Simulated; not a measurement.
All cells below were computed with PBEsol (plane-wave PAW, no spin polarisation, atoms fixed as given).

Problem. Which of them gave these results: gap on the mesh 5.95 eV, pressure -2.1 GPa, largest force 0.00 eV/Å, largest positive Bader charge +0.88 e?
A.
RbMgH3 (420 eV, 6×6×6 mesh on the cell that ran, as a rule the primitive one, fermi-dirac 0.06 eV)
```
H Mg Rb
1.0
     4.19105    0.00000    0.00000
     0.00000    4.19105    0.00000
     0.00000    0.00000    4.19105
H Mg Rb
3 1 1
Direct
  0.00000 0.50000 0.50000
  0.50000 0.00000 0.50000
  0.50000 0.50000 0.00000
  0.50000 0.50000 0.50000
  0.00000 0.00000 0.00000
```
B.
ScCuO2 (420 eV, 9×9×3 mesh on the cell that ran, as a rule the primitive one, fermi-dirac 0.0918 eV)
Space group P6_3/mmc (No. 194). a = 3.199 Å, b = 3.199 Å, c = 11.335 Å, α = 90.00°, β = 90.00°, γ = 120.00°
```tsv
atom	site	symmetry	x	y	z
Cu	2c	-6m2	0.3333	0.6667	0.2500
Sc	2a	-3m.	0.0000	0.0000	0.0000
O	4f	3m.	0.3333	0.6667	0.0895
```
C.
NaF (420 eV, 9×9×9 mesh on the cell that ran, as a rule the primitive one, cold 0.0114 eV)
```cif
data_structure
_symmetry_space_group_name_H-M 'Fm-3m'
_symmetry_Int_Tables_number 225
_cell_length_a 4.7048
_cell_length_b 4.7048
_cell_length_c 4.7048
_cell_angle_alpha 90.000
_cell_angle_beta 90.000
_cell_angle_gamma 90.000
_cell_volume 104.14
loop_
_atom_site_label
_atom_site_type_symbol
_atom_site_symmetry_multiplicity
_atom_site_Wyckoff_symbol
_atom_site_fract_x
_atom_site_fract_y
_atom_site_fract_z
_atom_site_occupancy
Na1 Na 4 a 0.00000 0.00000 0.00000 1
F1 F 4 b 0.50000 0.00000 0.00000 1
```

Solution. C. The others gave RbMgH3: gap 1.86 eV, -2.7 GPa; ScCuO2: gap 2.38 eV, -0.5 GPa.

Origins: RbMgH3, a known structure type with other elements, at an estimated volume; NaF, a database entry at a rescaled volume; ScCuO2, a database entry at a rescaled volume.

Cost: 3 timed runs behind this (inputs of 2 to 8 atoms) needed 6.4 s to 2 min of wall time each, on one thread (processor not recorded). The program was a development build.
